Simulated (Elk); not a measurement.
# ScF3 under changes of volume

One of the cells (16.150 Å³/atom); the others are scaled copies at fixed shape and fractional positions:

```xyz
4
Lattice="4.0125 0.0000 0.0000 0.0000 4.0125 0.0000 0.0000 0.0000 4.0125" Properties=species:S:1:pos:R:3 pbc="T T T"
Sc    0.0000    0.0000    0.0000
F     0.0000    0.0000    2.0062
F     0.0000    2.0062    0.0000
F     2.0062    0.0000    0.0000
```

* Program: Elk 11.2.3 (patched build)
* Functional: LDA
* Potentials or basis: APW+lo converged
* rgkmax: 10
* k mesh: 7 × 7 × 7
* Occupations: fermi-dirac, width 0.05 eV
* Spin: no spin polarisation

```tsv
volume (Å³/atom)	energy over the lowest point (meV/atom)	gap on the mesh (eV)
15.181	5.40	6.55
15.504	0.28	6.45
15.827	0.00	6.34
16.150	?	?
16.473	11.63	6.14
16.796	22.70	6.04
17.119	36.78	5.94
```

Problem. What does the run at 16.150 Å³/atom give?

Solution. Energy over the lowest point 3.93 meV/atom; gap on the mesh 6.24 eV.

Worked out: A Birch-Murnaghan fit of order 3 (a polynomial in V^(-2/3)) to the other rows has its minimum at 15.69 Å³/atom with B0 = V·E''(V) = 108 GPa and B' = 4.7. It gives 3.92 meV/atom at 16.150 Å³/atom, against the run's 3.93. A straight line through the other rows of the gap, of slope -5.08 eV per unit of ln V, gives 6.24 eV, against the run's 6.24.

Energies are extrapolated to zero smearing.

Caveats: an odd mesh through Γ misses points on the zone boundary, where band edges often lie.

Cost: 7 timed runs behind this (LDA equation of state; inputs of 4 atoms) needed 73 s to 2.1 min of wall time each (median 1.7 min), on 4 threads of AMD EPYC 9R45 (Zen 5). Launch command: `OMP_NUM_THREADS=4 elk`. The hosts were shared with other jobs.
